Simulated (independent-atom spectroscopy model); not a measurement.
k-ratios are calculated against notional pure-element standards by Monte Carlo with 8000 tracks; absorption is included, secondary fluorescence is not, and H to Be give no line.

Task: At 25 keV and take-off angle 40° a compound of density 6.932 g/cm³ gives the k-ratios Pr Lα 0.298, Te Lα 0.622. It holds only these elements. What is its simplest formula?

Result: The composition follows by iterating the matrix correction: PrTe₂, with mass fractions Pr 35.6 %, Te 64.4 %. The matrix corrections, mass fraction over k-ratio, are Pr 1.19, Te 1.04; the escaping fractions of the generated X-rays are Pr 0.70, Te 0.77.

Run: 1.2 s of CPU time on 1 thread of Intel(R) Xeon(R) Processor @ 2.60GHz (shared host), peak memory 0.87 GiB. The time includes the standards where they had not yet been cached.
